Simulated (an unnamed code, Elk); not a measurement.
## YN (Fm-3m): two all-electron programs compared

```xyz
2
Lattice="0.0000 2.4385 2.4385 2.4385 0.0000 2.4385 2.4385 2.4385 0.0000" Properties=species:S:1:pos:R:3 pbc="T T T"
Y     0.0000    0.0000    0.0000
N     2.4385    2.4385    2.4385
```

Cell and positions are as listed in the database, not relaxed. Both programs use LDA, scalar-relativistic bands, a 8×8×8 mesh for the density and a 16×16×16 mesh for the levels. Elk 11.2.3 with local patches: APW+lo, RKmax 7.5, extra and conduction local orbitals on the fine mesh. The unnamed code: LAPW with a basis error target of 1 meV/atom.

(1) Elk gives a gap of 0.088 eV and a least direct gap of 0.463 eV on the mesh. What does the unnamed code give?

(2) How do the interband spectra along x compare, as means of ε₂ over windows of 3 eV (independent particles; Gaussian lines of σ = 0.15 eV in the unnamed code, Lorentzian lines of half width 0.19 eV in Elk)?

No band mass at Γ could be compared: Elk's levels didn't follow a smooth enough curve on the short lines.

Answers

(1) 0.083 and 0.464 eV: differences of -5 and 1 meV.

(2) 

| window (eV) | Elk | unnamed code | unnamed code/Elk |
| --- | --- | --- | --- |
| 3 to 6 | 4.94 | 5.00 | 1.01 |
| 6 to 9 | 7.05 | 7.41 | 1.05 |
| 9 to 12 | 3.22 | 3.19 | 0.99 |
| 12 to 15 | 1.44 | 1.41 | 0.98 |
| 15 to 18 | 1.15 | 1.14 | 1.00 |
| 18 to 21 | 0.50 | 0.43 | 0.85 |
| 21 to 24 | 1.06 | 1.06 | 1.00 |
| 24 to 27 | 1.84 | 1.90 | 1.03 |

Lorentzian tails move some weight between windows, most of all next to a gap or a strong peak.

Caveats: no spin-orbit coupling on heavy atoms; semilocal gaps are low, and what follows the gap (onsets, screening, light masses) shifts with it; without spin-orbit coupling, bands that meet at the valence top are not the light and heavy holes of experiment.

Run times (inputs of 2 atoms), wall time on one thread of Arm Neoverse V1 or Intel Xeon Platinum 8488C (Sapphire Rapids): LDA band structure in the unnamed code, 60 s. Each time covers all that its run computed. The hosts were shared, and the unnamed code was a development build.
